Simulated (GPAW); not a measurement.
# Cd2SeS (P3m1) in GPAW: settings compared

Aim: see how the results for Cd2SeS move with the level of theory and the settings. Levels: PBEsol, PBEsol+D3, PBEsol+D3(BJ), PBEsol+D3(BJ)+ATM. Tasks: relaxation of cell and atoms.

Program: GPAW 26.7.0. These are calculated values, not measurements. Logs are shortened: lines on timing, memory, paths and dates and some standing lists are left out, and cuts for length are marked. The log counts tension as positive stress, the text compression.

### Step 1. The structure

Symmetry: P3m1, No. 156, trigonal system. Conventional cell: a = 4.298 Å, b = 4.298 Å, c = 7.008 Å, α = 90.00°, β = 90.00°, γ = 120.00°. Cd (site symmetry 3m) has 3 S at 2.60 Å and 1 Se at 2.69 Å as nearest neighbours. Cd (site symmetry 3m) is surrounded by 1 S at 2.58 Å and 3 Se at 2.66 Å. Se (site symmetry 3m) has 4 Cd at 2.66 to 2.69 Å as nearest neighbours. S (site symmetry 3m) has 4 Cd at 2.58 to 2.60 Å as nearest neighbours.

The cell comes from a database or a generator and needn't be the stable form of this composition.

### Step 2. Relaxation of cell and atoms, PBEsol

The input, run.py:

```python
from ase import Atoms
from ase.filters import FrechetCellFilter
from ase.io import write
from ase.optimize import BFGS
from gpaw import GPAW, PW, setup_paths

setup_paths.insert(0, '.')

atoms = Atoms(['Cd', 'Cd', 'Se', 'S'],
              cell=[[4.2976524075, 0.0, 0.0],
                    [-2.1488262038, 3.7218761616, 0.0],
                    [0.0, 0.0, 7.0078730001]],
              scaled_positions=[[0.3333333333, 0.6666666667, 0.009644],
                                [0.0, 0.0, 0.490227],
                                [0.3333333333, 0.6666666667, 0.625746],
                                [0.0, 0.0, 0.122382]],
              pbc=True)

calc = GPAW(mode=PW(600),
            xc='PBEsol',
            kpts={'size': (5, 5, 3), 'gamma': True},
            occupations={'name': 'fermi-dirac', 'width': 0.05},
            nbands=31,
            convergence={'density': 1e-05, 'forces': 0.0001},
            maxiter=150,
            txt='gpaw.txt')
atoms.calc = calc
opt = BFGS(FrechetCellFilter(atoms), trajectory='relax.traj', logfile='-')
done = opt.run(fmax=0.02, steps=60)
calc.write('gs.gpw')
write('result.traj', atoms)
print('Converged:', done)
print('Cell:', atoms.cell.cellpar().round(4))
print('Volume:', round(atoms.get_volume(), 4))
print(atoms.get_scaled_positions().round(5))
```

Potentials or basis: PAW data sets generated in the run's folder for this functional, pw.

Run with:

```sh
gpaw-setup -f PBEsol Cd S Se
OMP_NUM_THREADS=1 python run.py
```

gpaw.txt:

```text
__  _  _
 | _ |_)|_||  |
 |__||  | ||/\| - 26.7.0

Input parameters:
  mode=PW(ecut=600.0),
  convergence={'density': 1e-05, 'forces': 0.0001},
  kpts=MonkhorstPack(size=(5, 5, 3), gamma=True),
  maxiter=150,
  nbands=31,
  occupations=Occupations(name='fermi-dirac', width=0.05),
  xc=XC(name='PBEsol')

Diagonalizing LCAO Hamiltonian
Converting LCAO to pw mode

         Se

       Cd

       S Cd

Atoms  # Å, Bohr magnetons
|   | symbol |         x |        y |        z |    initial magnetic moments |
|---|--------|-----------|----------|----------|-----------------------------|
| 0 |     Cd | -0.000000 | 2.481251 | 0.067584 | ( 0.0000,  0.0000,  0.0000) |
| 1 |     Cd |  0.000000 | 0.000000 | 3.435449 | ( 0.0000,  0.0000,  0.0000) |
| 2 |     Se | -0.000000 | 2.481251 | 4.385148 | ( 0.0000,  0.0000,  0.0000) |
| 3 |      S |  0.000000 | 0.000000 | 0.857638 | ( 0.0000,  0.0000,  0.0000) |

Unit cell  # Å
| periodic |         x |        y |        z |  lengths |     angles |
|----------|-----------|----------|----------|----------|------------|
|      yes |  4.297652 | 0.000000 | 0.000000 | 4.297652 |  90.000000 |
|      yes | -2.148826 | 3.721876 | 0.000000 | 4.297652 |  90.000000 |
|      yes |  0.000000 | 0.000000 | 7.007873 | 7.007873 | 120.000000 |

Number of symmetries: 6
Symmetry operations  # r_c * U_cc + t_c -> r_c
|   | kind |            matrix            |
|---|------|------------------------------|
| 0 |  σ   |  1, 1, 0,  0,-1, 0,  0, 0, 1 |
| 1 |  E   |  1, 0, 0,  0, 1, 0,  0, 0, 1 |
| 2 |  C3  |  0, 1, 0, -1,-1, 0,  0, 0, 1 |
| 3 |  σ   |  0,-1, 0, -1, 0, 0,  0, 0, 1 |
| 4 |  σ   | -1, 0, 0,  1, 1, 0,  0, 0, 1 |
| 5 |  C3  | -1,-1, 0,  1, 0, 0,  0, 0, 1 |

BZ-sampling:
  Number of BZ points: 75
  Number of IBZ points: 12

  Monkhorst-Pack size: [5, 5, 3]
  Monkhorst-Pack shift: [0, 0, 0]

K-points  # in reciprocal-cell coordinates
|     |                                coordinates |     weight |
|-----|--------------------------------------------|------------|
|   0 | (  0.00000000,   0.00000000,   0.00000000) | 0.01333333 |
|   1 | (  0.00000000,   0.00000000,   0.33333333) | 0.02666667 |
|   2 | (  0.20000000,   0.00000000,  -0.33333333) | 0.08000000 |
|   3 | (  0.20000000,   0.00000000,   0.00000000) | 0.08000000 |
|   4 | (  0.20000000,   0.00000000,   0.33333333) | 0.08000000 |
|   5 | (  0.40000000,  -0.20000000,   0.00000000) | 0.08000000 |
|   6 | (  0.40000000,  -0.20000000,   0.33333333) | 0.16000000 |
|   7 | (  0.40000000,   0.00000000,  -0.33333333) | 0.08000000 |
|   8 | (  0.40000000,   0.00000000,   0.00000000) | 0.08000000 |
|   9 | (  0.40000000,   0.00000000,   0.33333333) | 0.08000000 |
| ... |                                            |            |
|  11 | (  0.40000000,   0.40000000,   0.33333333) | 0.16000000 |
[... 175 lines left out ...]
|         11 |        -4.027 |     2.000 |
|         12 |        -1.223 |     2.000 |
|         13 |         2.120 |     2.000 |
|         14 |         2.120 |     2.000 |
|         15 |         2.842 |     2.000 |
[... 8 lines left out ...]
|         24 |        10.034 |     0.000 |
|         25 |        10.249 |     0.000 |
|        ... |               |           |
|         30 |        14.032 |     0.000 |

Gap: 0.549 eV
Transition (v -> c):
  (s=0, k=0, n=17, [0.00, 0.00, 0.00]) -> (s=0, k=0, n=18, [0.00, 0.00, 0.00])
No difference between direct/indirect transitions

Stress tensor  # eV/Ang^3
|         x |        y |         z |
|-----------|----------|-----------|
|  0.019324 | 0.000000 | -0.000000 |
|  0.000000 | 0.019324 |  0.000000 |
| -0.000000 | 0.000000 |  0.019698 |

Forces  # eV/Ang
|        x |       y |        z |
|----------|---------|----------|
| -0.00000 | 0.00000 |  0.02195 |  # Cd   0
|  0.00000 | 0.00000 | -0.03164 |  # Cd   1
| -0.00000 | 0.00000 | -0.00158 |  # Se   2
|  0.00000 | 0.00000 |  0.01122 |  # S    3

Interpolating wave functions to new cell

         Se

       Cd

       S Cd

Atoms  # Å, Bohr magnetons
[... 35 lines left out ...]
|         14 |         2.732 |     2.000 |
|         15 |         3.545 |     2.000 |
[... 8 lines left out ...]
|         24 |        10.821 |     0.000 |
|         25 |        11.209 |     0.000 |
|        ... |               |           |
|         30 |        14.842 |     0.000 |

Gap: 0.683 eV
Transition (v -> c):
  (s=0, k=0, n=17, [0.00, 0.00, 0.00]) -> (s=0, k=0, n=18, [0.00, 0.00, 0.00])
No difference between direct/indirect transitions

Stress tensor  # eV/Ang^3
|         x |         y |         z |
|-----------|-----------|-----------|
| -0.001772 | -0.000000 | -0.000000 |
| -0.000000 | -0.001772 |  0.000000 |
| -0.000000 |  0.000000 | -0.002210 |

Forces  # eV/Ang
|        x |        y |        z |
|----------|----------|----------|
|  0.00000 |  0.00000 |  0.01656 |  # Cd   0
| -0.00000 | -0.00000 | -0.01224 |  # Cd   1
|  0.00000 |  0.00000 |  0.05738 |  # Se   2
| -0.00000 |  0.00000 | -0.06166 |  # S    3

Interpolating wave functions to new cell

         Se

       Cd

       S Cd

Atoms  # Å, Bohr magnetons
|   | symbol |         x |         y |        z |    initial magnetic moments |
|---|--------|-----------|-----------|----------|-----------------------------|
| 0 |     Cd | -0.000000 |  2.429960 | 0.069932 | ( 0.0000,  0.0000,  0.0000) |
| 1 |     Cd |  0.000000 | -0.000000 | 3.358051 | ( 0.0000,  0.0000,  0.0000) |
| 2 |     Se | -0.000000 |  2.429960 | 4.294179 | ( 0.0000,  0.0000,  0.0000) |
| 3 |      S |  0.000000 | -0.000000 | 0.839844 | ( 0.0000,  0.0000,  0.0000) |

Unit cell  # Å
| periodic |         x |         y |         z |  lengths |     angles |
|----------|-----------|-----------|-----------|----------|------------|
|      yes |  4.208815 | -0.000000 | -0.000000 | 4.208815 |  90.000000 |
|      yes | -2.104407 |  3.644940 |  0.000000 | 4.208815 |  90.000000 |
|      yes |  0.000000 | -0.000000 |  6.860592 | 6.860592 | 120.000000 |
[... 466 lines left out ...]
Fermi level: 4.023
Eigenvalues  # (at kpt = [0.000, 0.000, 0.000])
| band index |      eig [eV] | occ [0-2] |
|------------|---------------|-----------|
|          0 |        -8.982 |     2.000 |
|        ... |               |           |
|         10 |        -3.743 |     2.000 |
|         11 |        -3.454 |     2.000 |
|         12 |        -0.940 |     2.000 |
|         13 |         2.680 |     2.000 |
|         14 |         2.680 |     2.000 |
|         15 |         3.485 |     2.000 |
[... 8 lines left out ...]
|         24 |        10.756 |     0.000 |
|         25 |        11.130 |     0.000 |
|        ... |               |           |
|         30 |        14.775 |     0.000 |

Gap: 0.671 eV
Transition (v -> c):
  (s=0, k=0, n=17, [0.00, 0.00, 0.00]) -> (s=0, k=0, n=18, [0.00, 0.00, 0.00])
No difference between direct/indirect transitions

Stress tensor  # eV/Ang^3
|        x |        y |         z |
|----------|----------|-----------|
| 0.000197 | 0.000000 |  0.000000 |
| 0.000000 | 0.000197 |  0.000000 |
| 0.000000 | 0.000000 | -0.000103 |

Forces  # eV/Ang
|        x |        y |        z |
|----------|----------|----------|
| -0.00000 |  0.00000 |  0.01661 |  # Cd   0
|  0.00000 | -0.00000 | -0.01490 |  # Cd   1
| -0.00000 |  0.00000 |  0.03986 |  # Se   2
|  0.00000 | -0.00000 | -0.04153 |  # S    3

Interpolating wave functions to new cell

         Se

       Cd

       S Cd

Atoms  # Å, Bohr magnetons
|   | symbol |         x |         y |        z |    initial magnetic moments |
|---|--------|-----------|-----------|----------|-----------------------------|
| 0 |     Cd | -0.000000 |  2.429111 | 0.072283 | ( 0.0000,  0.0000,  0.0000) |
| 1 |     Cd |  0.000000 | -0.000000 | 3.355744 | ( 0.0000,  0.0000,  0.0000) |
| 2 |     Se | -0.000000 |  2.429111 | 4.299685 | ( 0.0000,  0.0000,  0.0000) |
| 3 |      S |  0.000000 | -0.000000 | 0.833797 | ( 0.0000,  0.0000,  0.0000) |

Unit cell  # Å
| periodic |         x |         y |         z |  lengths |     angles |
|----------|-----------|-----------|-----------|----------|------------|
|      yes |  4.207344 | -0.000000 | -0.000000 | 4.207344 |  90.000000 |
|      yes | -2.103672 |  3.643667 | -0.000000 | 4.207344 |  90.000000 |
|      yes |  0.000000 | -0.000000 |  6.860190 | 6.860190 | 120.000000 |
[... 226 lines left out ...]
Gap: 0.668 eV
Transition (v -> c):
  (s=0, k=0, n=17, [0.00, 0.00, 0.00]) -> (s=0, k=0, n=18, [0.00, 0.00, 0.00])
No difference between direct/indirect transitions

Stress tensor  # eV/Ang^3
|         x |        y |         z |
|-----------|----------|-----------|
|  0.000016 | 0.000000 | -0.000000 |
|  0.000000 | 0.000016 |  0.000000 |
| -0.000000 | 0.000000 | -0.000115 |

Forces  # eV/Ang
|        x |        y |        z |
|----------|----------|----------|
| -0.00000 |  0.00000 |  0.01321 |  # Cd   0
| -0.00000 | -0.00000 | -0.01415 |  # Cd   1
| -0.00000 |  0.00000 | -0.00374 |  # Se   2
| -0.00000 |  0.00000 |  0.00466 |  # S    3

# Writing to gs.gpw (mode='')
```

Wall time 57 s (1 thread of AMD EPYC 9R45 (Zen 5), shared host); peak memory 0.24 GiB.

What came out:

```
Free energy                            : -13.3553 eV
Relaxed volume                         : 26.29 Å³/atom
Relaxed cell                           : a = 4.207 Å, b = 4.207 Å, c = 6.860 Å, α = 90.00°, β = 90.00°, γ = 120.00°
Space group after relaxing (to 0.05 Å) : P3m1 (No. 156)
Energy gained by relaxing              : 17.6 meV/atom
Ionic steps                            : 6
Pressure after relaxing                : 0.0 GPa
Largest force after relaxing           : 0.014 eV/Å
Band gap on the k mesh                 : 0.67 eV, direct
```

Forces in eV/Å, atoms in the order of the input:
```
Cd   0.000  0.000  0.013
Cd   0.000  0.000 -0.014
Se   0.000  0.000 -0.004
S    0.000  0.000  0.005
```

Step by step:
| step | energy change (eV) | largest force (eV/Å) | pressure (GPa) | volume (Å³) |
| --- | --- | --- | --- | --- |
| 1 | 0.0000 | 0.0316 | -3.12 | 112.09 |
| 2 | -0.0121 | 0.0305 | -2.87 | 111.44 |
| 3 | -0.0695 | 0.0617 | 0.31 | 104.65 |
| 4 | -0.0702 | 0.0477 | -0.02 | 105.25 |
| 5 | -0.0703 | 0.0415 | -0.02 | 105.23 |
| 6 | -0.0705 | 0.0141 | 0.00 | 105.17 |

Final structure:
```
Cd Se S
1.0
     4.20734    0.00000    0.00000
    -2.10367    3.64367    0.00000
     0.00000    0.00000    6.86019
Cd Se S
2 1 1
Direct
  0.33333 0.66667 0.01054
  0.00000 0.00000 0.48916
  0.33333 0.66667 0.62676
  0.00000 0.00000 0.12154
```

Caveat: the real-space grid changes only in steps as the cell moves. A hybrid or GW would open this gap; PBEsol tends to underestimate it.

### Step 3. Relaxation of cell and atoms, PBEsol+D3

run.py: that of step 2 with these lines changed.

```diff
@@ -1,2 +1,3 @@
 from ase import Atoms
+from ase.calculators.mixing import SumCalculator
 from ase.filters import FrechetCellFilter
@@ -4,2 +5,3 @@
 from ase.optimize import BFGS
+from dftd3.ase import DFTD3
 from gpaw import GPAW, PW, setup_paths
@@ -26,3 +28,3 @@
             txt='gpaw.txt')
-atoms.calc = calc
+atoms.calc = SumCalculator([calc, DFTD3(method='pbesol', damping='d3zero')])
 opt = BFGS(FrechetCellFilter(atoms), trajectory='relax.traj', logfile='-')
```

Potentials or basis: PAW data sets generated in the run's folder for this functional, pw.

Run with:

```sh
gpaw-setup -f PBEsol Cd S Se
OMP_NUM_THREADS=1 python run.py
```

Wall time 81 s (1 thread of AMD EPYC 9R45 (Zen 5), shared host); peak memory 0.26 GiB.

The run converged. Its results:

- Free energy: -14.2172 eV
- Relaxed volume: 25.50 Å³/atom
- Relaxed cell: a = 4.167 Å, b = 4.167 Å, c = 6.784 Å, α = 90.00°, β = 90.00°, γ = 120.00°
- Space group after relaxing (to 0.05 Å): P3m1 (No. 156)
- Energy gained by relaxing: 40.5 meV/atom
- Ionic steps: 9
- Pressure after relaxing: 0.0 GPa
- Largest force after relaxing: 0.018 eV/Å
- Band gap on the k mesh: 0.73 eV, direct
- Dispersion energy per atom: -0.220 eV

Forces in eV/Å, atoms in the order of the input:
```
Cd   0.000  0.000  0.018
Cd   0.000  0.000 -0.011
Se   0.000  0.000 -0.011
S    0.000  0.000  0.003
```

Step by step:
| step | energy change (eV) | largest force (eV/Å) | pressure (GPa) | volume (Å³) |
| --- | --- | --- | --- | --- |
| 1 | 0.0000 | 0.0389 | -4.71 | 112.09 |
| 2 | -0.0278 | 0.0369 | -4.36 | 111.11 |
| 3 | -0.1575 | 0.1019 | 0.86 | 100.69 |
| 4 | -0.1615 | 0.0725 | -0.10 | 102.21 |
| 5 | -0.1616 | 0.0654 | -0.02 | 102.05 |
| 6 | -0.1619 | 0.0393 | 0.08 | 101.89 |
| 7 | -0.1620 | 0.0223 | 0.08 | 101.88 |
| 8 | -0.1621 | 0.0216 | 0.03 | 101.96 |
| 9 | -0.1621 | 0.0184 | 0.00 | 102.00 |

Final structure:
```
CELL_PARAMETERS angstrom
4.16681 0.00000 0.00000
-2.08340 3.60856 0.00000
0.00000 0.00000 6.78371
ATOMIC_POSITIONS crystal
Cd 0.33333 0.66667 0.01096
Cd 0.00000 0.00000 0.48928
Se 0.33333 0.66667 0.62688
S 0.00000 0.00000 0.12088
```

Levels at points of the mesh, in eV from the valence-band top:
```
           k point  band 16  band 17  band 18  band 19  band 20  band 21
(0.00, 0.00, 0.00)    -0.19     0.00     0.00     0.73     2.33     5.91
```

Caveat: the real-space grid changes only in steps as the cell moves.

### Step 4. Relaxation of cell and atoms, PBEsol+D3(BJ)

run.py: that of step 3 with these lines changed.

```diff
@@ -28,3 +28,3 @@
             txt='gpaw.txt')
-atoms.calc = SumCalculator([calc, DFTD3(method='pbesol', damping='d3zero')])
+atoms.calc = SumCalculator([calc, DFTD3(method='pbesol', damping='d3bj')])
 opt = BFGS(FrechetCellFilter(atoms), trajectory='relax.traj', logfile='-')
```

Run with:

```sh
gpaw-setup -f PBEsol Cd S Se
OMP_NUM_THREADS=1 python run.py
```

It took 69 s on 1 thread of AMD EPYC 9R45 (Zen 5), shared host; peak memory 0.26 GiB.

It converged, with:

```
Free energy                            : -14.5107 eV
Relaxed volume                         : 25.50 Å³/atom
Relaxed cell                           : a = 4.164 Å, b = 4.164 Å, c = 6.793 Å, α = 90.00°, β = 90.00°, γ = 120.00°
Space group after relaxing (to 0.05 Å) : P3m1 (No. 156)
Energy gained by relaxing              : 39.6 meV/atom
Ionic steps                            : 8
Pressure after relaxing                : 0.0 GPa
Largest force after relaxing           : 0.018 eV/Å
Band gap on the k mesh                 : 0.72 eV, direct
Dispersion energy per atom             : -0.293 eV
```

Forces in eV/Å, atoms in the order of the input:
```
Cd   0.000  0.000  0.016
Cd   0.000  0.000 -0.018
Se   0.000  0.000 -0.009
S    0.000  0.000  0.010
```

The path:
```
step  energy change (eV)  largest force (eV/Å)  pressure (GPa)  volume (Å³)
   1              0.0000                0.0335           -4.66       112.09
   2             -0.0272                0.0334           -4.31       111.12
   3             -0.1546                0.0939            0.76       100.88
   4             -0.1577                0.0682           -0.08       102.22
   5             -0.1579                0.0612           -0.01       102.10
   6             -0.1583                0.0257            0.09       101.90
   7             -0.1584                0.0220            0.07       101.92
   8             -0.1585                0.0176            0.02       102.00
```

Final structure:
```
CELL_PARAMETERS angstrom
4.16400 0.00000 0.00000
-2.08200 3.60613 0.00000
0.00000 0.00000 6.79293
ATOMIC_POSITIONS crystal
Cd 0.33333 0.66667 0.01084
Cd 0.00000 0.00000 0.48873
Se 0.33333 0.66667 0.62735
S 0.00000 0.00000 0.12108
```

Levels at points of the mesh, in eV from the valence-band top:
```
           k point  band 15  band 16  band 17  band 18  band 19  band 20  band 21  band 22
(0.00, 0.00, 0.00)    -1.04    -0.20     0.00     0.00     0.72     2.34     5.91     5.91
```

Caveat: the real-space grid changes only in steps as the cell moves. Expect the measured gap to be larger: semilocal functionals such as PBEsol lack the derivative discontinuity.

### Step 5. Relaxation of cell and atoms, PBEsol+D3(BJ)+ATM

run.py: that of step 4 with these lines changed.

```diff
@@ -28,3 +28,3 @@
             txt='gpaw.txt')
-atoms.calc = SumCalculator([calc, DFTD3(method='pbesol', damping='d3bj')])
+atoms.calc = SumCalculator([calc, DFTD3(damping='d3bj', params_tweaks=dict(method='pbesol', atm=True))])
 opt = BFGS(FrechetCellFilter(atoms), trajectory='relax.traj', logfile='-')
```

Run with:

```sh
gpaw-setup -f PBEsol Cd S Se
OMP_NUM_THREADS=1 python run.py
```

It took 60 s on 1 thread of AMD EPYC 9R45 (Zen 5), shared host; peak memory 0.26 GiB.

It converged, with:

| Item | Value |
| --- | --- |
| Free energy | -14.4365 eV |
| Relaxed volume | 25.58 Å³/atom |
| Relaxed cell | a = 4.169 Å, b = 4.169 Å, c = 6.800 Å, α = 90.00°, β = 90.00°, γ = 120.00° |
| Space group after relaxing (to 0.05 Å) | P3m1 (No. 156) |
| Energy gained by relaxing | 36.4 meV/atom |
| Ionic steps | 7 |
| Pressure after relaxing | 0.1 GPa |
| Largest force after relaxing | 0.021 eV/Å |
| Band gap on the k mesh | 0.72 eV, direct |
| Dispersion energy per atom | -0.274 eV |

Forces in eV/Å, atoms in the order of the input:
```
Cd   0.000  0.000  0.019
Cd   0.000  0.000 -0.021
Se   0.000  0.000 -0.001
S    0.000  0.000  0.002
```

Step by step:
```csv
step,energy change (eV),largest force (eV/Å),pressure (GPa),volume (Å³)
1,0.0000,0.0334,-4.48,112.09
2,-0.0251,0.0332,-4.14,111.16
3,-0.1424,0.0894,0.69,101.37
4,-0.1451,0.0655,-0.07,102.59
5,-0.1453,0.0586,-0.01,102.49
6,-0.1456,0.0237,0.08,102.30
7,-0.1457,0.0205,0.06,102.34
```

Final structure:
```
CELL_PARAMETERS angstrom
4.16872 0.00000 0.00000
-2.08436 3.61022 0.00000
0.00000 0.00000 6.79970
ATOMIC_POSITIONS crystal
Cd 0.33333 0.66667 0.01071
Cd 0.00000 0.00000 0.48888
Se 0.33333 0.66667 0.62714
S 0.00000 0.00000 0.12126
```

Levels at points of the mesh, in eV from the valence-band top:
```tsv
k point	band 15	band 16	band 17	band 18	band 19	band 20	band 21	band 22
(0.00, 0.00, 0.00)	-1.04	-0.20	0.00	0.00	0.72	2.34	5.91	5.91
```

Caveat: the real-space grid changes only in steps as the cell moves. A hybrid or GW would open this gap; PBEsol tends to underestimate it.

### Step 6. For comparison

An earlier run on the cell as given: functional PBEsol; potentials or basis PAW data sets generated in the run's folder for this functional; cutoff 600 eV; basis pw; k mesh 7 × 7 × 4; occupations fermi-dirac, width 0.05 eV; no spin polarisation.

* Pressure: -3.1 GPa
* Largest force: 0.029 eV/Å
* Band gap on the k mesh: 0.55 eV, direct

### Step 7. Overview

```tsv
task	level	cell	k mesh	optimizer	fmax	max steps	convergence	gap on the mesh (eV)	pressure (GPa)	relaxed volume (Å³/atom)	largest force (eV/Å)
relaxation of cell and atoms	PBEsol	relaxed	5 × 5 × 3	BFGS	0.02 eV/Å	60	density=1e-05 forces=0.0001	0.67	0.0	26.29	0.01
relaxation of cell and atoms	PBEsol+D3	relaxed	5 × 5 × 3	BFGS	0.02 eV/Å	60	density=1e-05 forces=0.0001	0.73	0.0	25.50	0.02
relaxation of cell and atoms	PBEsol+D3(BJ)	relaxed	5 × 5 × 3	BFGS	0.02 eV/Å	60	density=1e-05 forces=0.0001	0.72	0.0	25.50	0.02
relaxation of cell and atoms	PBEsol+D3(BJ)+ATM	relaxed	5 × 5 × 3	BFGS	0.02 eV/Å	60	density=1e-05 forces=0.0001	0.72	0.1	25.58	0.02
single point	PBEsol	as given	7 × 7 × 4	-	-	-	-	0.55	-3.1	-	0.03
```

Alike in all rows: potentials or basis PAW data sets generated in the run's folder for this functional, pw; no spin polarisation; cutoff (eV) 600; smearing fermi-dirac 0.05 eV.

Caveats: the real-space grid changes only in steps as the cell moves (some runs).

Total energies depend on the potentials used, so only differences within one code and one set of settings carry meaning.
